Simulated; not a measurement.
# TiSe (P6_3/mmc): convergence with k mesh

Aim: find how far k mesh must go before the results for TiSe settle, at PBE+U. This setting moves, with any that are tied to it; all else stays.

Everything below comes from runs of the program. Logs are shortened: lines on timing, memory, paths and dates and some standing lists are left out, and cuts for length are marked.

## (1) The crystal as given

Symmetry: P6_3/mmc, No. 194, hexagonal system. Conventional cell: a = 3.559 Å, b = 3.559 Å, c = 6.220 Å, α = 90.00°, β = 90.00°, γ = 120.00°. Se (site symmetry -6m2) is surrounded by 6 Ti at 2.58 Å. Ti (site symmetry -3m) is surrounded by 6 Se at 2.58 Å.

## (2) With k mesh 3 × 3 × 2

The input, input.yaml:

```yaml
crystal:
  lattice:
    - [3.559, 0.0, 0.0]
    - [-1.7795, 3.0821844121, 0.0]
    - [0.0, 0.0, 6.22]
  atoms:
    - { symbol: Se, position: [0.6666666667, 0.3333333333, 0.75] }
    - { symbol: Se, position: [0.3333333333, 0.6666666667, 0.25] }
    - { symbol: Ti, position: [0.0, 0.0, 0.5] }
    - { symbol: Ti, position: [0.0, 0.0, 0.0] }
hamiltonian:
  xc: pbe
  pseudopotentials: { kind: paw_fr }
  hubbard: { sites: [{ species: Ti, l: d, u_eff: 7.0 }] }
magnetization:
  noncollinear: true
  spin_orbit: true
kpoints:
  mp_grid: { grid: [3, 3, 2] }
scf:
  occupations: { method: methfessel_paxton, width: 0.1 }
output:
  forces: true
  stress: true
  eigenvalues: true
```

Potentials or basis: built-in PAW.

Command:

```console
> dft run input.yaml --threads 2 --pin off --max-ram 5632MiB --backend cpu --events-out ev --progress --plain --runs-dir out
```

Run time: 20 s. Hardware: 2 threads of Arm Neoverse V2, shared host; peak memory 0.64 GiB.

Results:

* Free energy: -15928.4737 eV
* Pressure: 18.9 GPa
* Band gap on the k mesh: none (metal or under the smearing width)

## (3) With k mesh 4 × 4 × 2

Changes to input.yaml since step 2:

```diff
@@ -18,3 +18,3 @@
 kpoints:
-  mp_grid: { grid: [3, 3, 2] }
+  mp_grid: { grid: [4, 4, 2] }
 scf:
```

Potentials or basis: built-in PAW.

Command:

```console
> dft run input.yaml --threads 2 --pin off --max-ram 5632MiB --backend cpu --events-out ev --progress --plain --runs-dir out
```

Wall time 28 s (2 threads of Arm Neoverse V2, shared host); peak memory 0.65 GiB.

Results:

| Property | Result |
| --- | --- |
| Free energy | -15928.5018 eV |
| Pressure | 19.5 GPa |
| Band gap on the k mesh | none (metal or under the smearing width) |

## (4) With k mesh 5 × 5 × 3

Changes to input.yaml since step 3:

```diff
@@ -18,3 +18,3 @@
 kpoints:
-  mp_grid: { grid: [4, 4, 2] }
+  mp_grid: { grid: [5, 5, 3] }
 scf:
```

Command:

```console
> dft run input.yaml --threads 2 --pin off --max-ram 5632MiB --backend cpu --events-out ev --progress --plain --runs-dir out
```

Run time: 59 s. Hardware: 2 threads of Arm Neoverse V2, shared host; peak memory 0.67 GiB.

What came out:

```
Free energy            : -15927.8738 eV
Pressure               : 14.8 GPa
Band gap on the k mesh : none (metal or under the smearing width)
```

## (5) With k mesh 6 × 6 × 3

Changes to input.yaml since step 4:

```diff
@@ -18,3 +18,3 @@
 kpoints:
-  mp_grid: { grid: [5, 5, 3] }
+  mp_grid: { grid: [6, 6, 3] }
 scf:
```

Command:

```console
> dft run input.yaml --threads 2 --pin off --max-ram 5632MiB --backend cpu --events-out ev --progress --plain --runs-dir out
```

Wall time 43 s (2 threads of Arm Neoverse V2, shared host); peak memory 0.7 GiB.

What came out:

```yaml
Free_energy: -15928.4850 eV
Pressure: 19.8 GPa
Band_gap_on_the_k_mesh: none (metal or under the smearing width)
```

## (6) With k mesh 8 × 8 × 4

Changes to input.yaml since step 5:

```diff
@@ -18,3 +18,3 @@
 kpoints:
-  mp_grid: { grid: [6, 6, 3] }
+  mp_grid: { grid: [8, 8, 4] }
 scf:
```

Potentials or basis: built-in PAW.

Command:

```console
> dft run input.yaml --threads 2 --pin off --max-ram 5632MiB --backend cpu --events-out ev --progress --plain --runs-dir out
```

Run time: 71 s. Hardware: 2 threads of Arm Neoverse V2, shared host; peak memory 0.85 GiB.

The run converged. Its results:

| Property | Result |
| --- | --- |
| Free energy | -15928.4707 eV |
| Pressure | 19.6 GPa |
| Band gap on the k mesh | none (metal or under the smearing width) |

## (7) With k mesh 10 × 10 × 5

Changes to input.yaml since step 6:

```diff
@@ -18,3 +18,3 @@
 kpoints:
-  mp_grid: { grid: [8, 8, 4] }
+  mp_grid: { grid: [10, 10, 5] }
 scf:
```

Command:

```console
> dft run input.yaml --threads 2 --pin off --max-ram 5632MiB --backend cpu --events-out ev --progress --plain --runs-dir out
```

Wall time 2.1 min (2 threads of Arm Neoverse V2, shared host); peak memory 0.96 GiB.

Results (log left out):

```
Free energy            : -15928.4741 eV
Pressure               : 19.8 GPa
Band gap on the k mesh : none (metal or under the smearing width)
```

## (8) With k mesh 12 × 12 × 6

Changes to input.yaml since step 7:

```diff
@@ -18,3 +18,3 @@
 kpoints:
-  mp_grid: { grid: [10, 10, 5] }
+  mp_grid: { grid: [12, 12, 6] }
 scf:
```

Command:

```console
> dft run input.yaml --threads 2 --pin off --max-ram 5632MiB --backend cpu --events-out ev --progress --plain --runs-dir out
```

Wall time 3.7 min (2 threads of Arm Neoverse V2, shared host); peak memory 1.3 GiB.

Results (log left out):

* Free energy: -15928.4727 eV
* Pressure: 19.7 GPa
* Band gap on the k mesh: none (metal or under the smearing width)

## (9) With k mesh 14 × 14 × 7

Changes to input.yaml since step 8:

```diff
@@ -18,3 +18,3 @@
 kpoints:
-  mp_grid: { grid: [12, 12, 6] }
+  mp_grid: { grid: [14, 14, 7] }
 scf:
```

Potentials or basis: built-in PAW.

Command:

```console
> dft run input.yaml --threads 2 --pin off --max-ram 5632MiB --backend cpu --events-out ev --progress --plain --runs-dir out
```

The log of the run:

```text
Warning: RAYON_NUM_THREADS=2 ignored (pool sized by the plan → 2); use --threads N
Se: projections on atomic orbitals take those of the free atom [Ar] 3d10 4s2 4p4, of charge +0.00 (hamiltonian.pseudopotentials.projection_atoms); the dataset's partial waves leave at most 1.8e-9 of an orbital's norm unspanned inside its sphere
Ti: projections on atomic orbitals take those of the free atom [Ne] 3s2 3p6 3d2 4s2, of charge +0.00 (hamiltonian.pseudopotentials.projection_atoms); the dataset's partial waves leave at most 2.6e-10 of an orbital's norm unspanned inside its sphere
Engine: dft, aarch64-unknown-linux-gnu
Pseudopotentials: kind: paw_fr
Pseudopotential: Se, paw_fr, valence charge 16, recommended cutoff 420 eV (normal), Se.paw#standard-fr
Pseudopotential: Ti, paw_fr, valence charge 12, recommended cutoff 420 eV (normal), Ti.paw#standard-fr
Functional definition: PBE
  parameter kappa = 0.804
  parameter beta = 0.06672455060314922
  exchange = pbe_x(kappa = kappa, mu = beta*pi^2/3)
  correlation = pbe_c(beta = beta)
non-collinear run that drives no moment, with spin-orbit: no starting moment large enough to seed its density (crystal.atoms[].spin), no starting occupations that ask for one, no magnetisation constraint and no magnetic field, so the semilocal B_xc is pinned to zero
Crystal: 4 atoms, lattice volume = 68.230 Å³
Basis set: ecut = 420 eV, 1299 PW (Γ), exchange–correlation on 48×48×90 points (8 copies of the dense FFT grid, shifted against one another)
Bands: 68, of which v1, the nominal top of the filled ones, is band 56 counted from 1 (55 counted from 0)
Symmetry: 24 space group operations + 24 with time reversal
Magnetic group: BNS 194.264 (UNI 1494), of the structure as read, at distance tolerance 4.1e-5 Å
k-points: 96 of 1372
Projection manifold: j_resolved (fully-relativistic pseudo-atomic orbitals)
Non-local potential: Se, projectors of the file, l = 0: 2, l = 1: 4, l = 2: 6, l = 3: 2
Non-local potential: Ti, projectors of the file, l = 0: 3, l = 1: 4, l = 2: 6, l = 3: 2
PAW form: soft (Blöchl's): semilocal exchange-correlation on the pseudo side does not see the compensation charge
PAW one-centre angular grid: Se, 590 points (default); XC on 96 Gauss nodes
PAW one-centre angular grid: Ti, 590 points (default); XC on 96 Gauss nodes
Initial density: superposition of atomic densities (chi_scale 0.1, normalization cell, long waves kept (reshape's long-wave potential 0.00 eV rms))
[... 59 lines left out ...]
  E_kinetic    = 795.068294
  E_local      = -5729.943991  (includes V_loc(G=0)·N_el)
  E_nonlocal   = -1173.140035
  E_hartree    = 2781.078223
  E_xc         = -409.097895
  E_vxc        = -448.108848  (∫ρ·V_xc dr)
  E_hubbard    = 11.369941  (on-site DFT+U / exact-exchange correction)
  E_vhub       = 2.541364  (the Hubbard potential's part of the band-sum identity)
  E_paw        = -5918.495503  (= ΣΔE_a)
  E_vpaw       = 97.630481  (= ΣTr[D̂ρ^β])
  E_aug_tail   = -0.001001  (compensation charges beyond the density's cutoff)
  E_ewald      = -6285.310229
  E_smearing   = -0.000087  (= −TS)
  E_closure    = -0.000000  (closes the sum)
  Σ components = -15928.472283   (vs F -15928.472283, Δ=0.00e0)
--- Hubbard shell moments (per corrected site; Tr N, ν in electrons; μ in μ_B) ---
  shell 0: Tr N=2.8855  μ_S=(-0.0000, +0.0000, -0.0000)  μ_L=(+0.0000, -0.0000, +0.0000)  μ=(+0.0000, -0.0000, -0.0000)  ν=0.4370 (axis n/a)
  shell 1: Tr N=2.8855  μ_S=(+0.0000, -0.0000, +0.0000)  μ_L=(-0.0000, +0.0000, -0.0000)  μ=(-0.0000, -0.0000, -0.0000)  ν=0.4370 (axis n/a)
--- Forces (eV/Å), atoms counted from 1 ---
  atom   1  Se    -0.00000000     0.00000000     0.00000000
  atom   2  Se     0.00000000    -0.00000000     0.00000000
  atom   3  Ti     0.00000000    -0.00000000     0.00000000
  atom   4  Ti     0.00000000     0.00000000     0.00000000
  max |Σ_I F_I| component: 1.45e-18 eV/Å
--- Stress (GPa, compression-positive) ---
       17.620254      -0.000000       0.000000
        0.000000      17.620254       0.000000
        0.000000       0.000000      24.191427
  P = ⅓ Tr σ = 19.8106 GPa (198.106 kbar)
--- Band table (eV; the first three rows and the last of 96) ---
  k-point 0: bands = ["-43.0410", "-43.0410", "-43.0186", "-43.0186", "-34.0462", "-34.0462", "-34.0459", "-34.0459", "-34.0396", "-34.0396", "-34.0388", "-34.0388", "-33.1551", "-33.1551", "-33.1549", "-33.1549", "-33.1521", "-33.1521", "-33.1520", "-33.1520", "-33.1447", "-33.1447", "-33.1439", "-33.1439", "-19.7942", "-19.7942", "-19.7765", "-19.7765", "-19.2203", "-19.2203", "-19.1966", "-19.1966", "-19.0543", "-19.0543", "-18.8664", "-18.8664", "-0.8741", "-0.8741", "0.5833", "0.5833", "7.1797", "7.1797", "11.3906", "11.3906", "11.4087", "11.4087", "12.5257", "12.5257", "12.7664", "12.7664", "13.2409", "13.2409", "13.4875", "13.4875", "14.0171", "14.0171", "14.8597", "14.8597", "15.3908", "15.3908", "16.5401", "16.5401", "17.0936", "17.0936", "17.7451", "17.7451", "18.1465", "18.1465"]
  k-point 1: bands = ["-43.0401", "-43.0401", "-43.0200", "-43.0200", "-34.0462", "-34.0462", "-34.0459", "-34.0459", "-34.0396", "-34.0396", "-34.0389", "-34.0389", "-33.1551", "-33.1551", "-33.1549", "-33.1549", "-33.1521", "-33.1521", "-33.1520", "-33.1520", "-33.1447", "-33.1447", "-33.1439", "-33.1439", "-19.7927", "-19.7927", "-19.7769", "-19.7769", "-19.2191", "-19.2191", "-19.1978", "-19.1978", "-19.0456", "-19.0456", "-18.8763", "-18.8763", "-0.8173", "-0.8173", "0.4870", "0.4870", "7.3812", "7.3812", "11.4494", "11.4494", "11.4690", "11.4690", "11.8277", "11.8277", "12.9669", "12.9669", "13.2201", "13.2201", "13.3434", "13.3434", "14.2019", "14.2019", "14.8206", "14.8206", "15.3689", "15.3689", "16.7434", "16.7434", "17.2271", "17.2271", "17.7263", "17.7263", "17.8234", "17.8234"]
  k-point 2: bands = ["-43.0373", "-43.0373", "-43.0235", "-43.0235", "-34.0461", "-34.0461", "-34.0460", "-34.0460", "-34.0395", "-34.0395", "-34.0390", "-34.0390", "-33.1551", "-33.1551", "-33.1549", "-33.1549", "-33.1521", "-33.1521", "-33.1521", "-33.1521", "-33.1446", "-33.1446", "-33.1440", "-33.1440", "-19.7890", "-19.7890", "-19.7782", "-19.7782", "-19.2158", "-19.2158", "-19.2010", "-19.2010", "-19.0209", "-19.0209", "-18.9036", "-18.9036", "-0.6523", "-0.6523", "0.2375", "0.2375", "7.9425", "7.9425", "10.8228", "10.8228", "11.6227", "11.6227", "11.6474", "11.6474", "12.6546", "12.6546", "12.7665", "12.7665", "13.7319", "13.7319", "14.4744", "14.4744", "14.6920", "14.6920", "15.2507", "15.2507", "17.1632", "17.1632", "17.4881", "17.4881", "17.6304", "17.6304", "17.7190", "17.7190"]
  k-point 95: bands = ["-43.0254", "-43.0254", "-43.0214", "-43.0214", "-34.0462", "-34.0462", "-34.0458", "-34.0458", "-34.0386", "-34.0386", "-34.0384", "-34.0384", "-33.1555", "-33.1555", "-33.1548", "-33.1548", "-33.1520", "-33.1520", "-33.1515", "-33.1515", "-33.1433", "-33.1433", "-33.1431", "-33.1431", "-19.8265", "-19.8265", "-19.8256", "-19.8256", "-19.2726", "-19.2726", "-19.2651", "-19.2651", "-18.9724", "-18.9724", "-18.9329", "-18.9329", "1.0471", "1.0471", "1.0635", "1.0635", "8.4988", "8.4988", "8.6687", "8.6687", "9.2545", "9.2545", "9.6049", "9.6049", "10.6474", "10.6474", "10.7482", "10.7482", "14.3579", "14.3579", "14.4162", "14.4162", "15.3381", "15.3381", "16.3111", "16.3111", "17.2177", "17.2177", "17.8506", "17.8506", "18.0315", "18.0315", "18.4099", "18.4099"]
Occupation matrices written to <dir>
```

Wall time 4.3 min (2 threads of Arm Neoverse V2, shared host); peak memory 1.5 GiB.

Results:

```
Free energy            : -15928.4723 eV
Pressure               : 19.8 GPa
Band gap on the k mesh : none (metal or under the smearing width)
```

## (10) Summary

```
     k mesh  energy less the tightest run, at zero smearing (meV/atom)  pressure (GPa)  SCF cycles  CPU time (s)  peak memory (GiB)
  3 × 3 × 2                                                      -0.10           18.92          38            38               0.64
  4 × 4 × 2                                                      -7.26           19.47          43            55               0.65
  5 × 5 × 3                                                     149.60           14.80          73           110               0.67
  6 × 6 × 3                                                      -3.21           19.83          37            84                0.7
  8 × 8 × 4                                                       0.46           19.58          32           140               0.85
10 × 10 × 5                                                      -0.54           19.83          37           250               0.96
12 × 12 × 6                                                      -0.11           19.68          38           440                1.3
14 × 14 × 7                                                       0.00           19.81          37           510                1.5
```

Against the tightest run, the energy stays within 1 meV/atom from 8 × 8 × 4 on. Not settled before the last step: the pressure (to 0.1 GPa). Meshes of other sizes hit other points, so gaps and Fermi surfaces needn't settle smoothly. The tightest run that finished is the yardstick and may itself not be fully converged.

Caveats: U without spin polarisation on a metal has little footing.
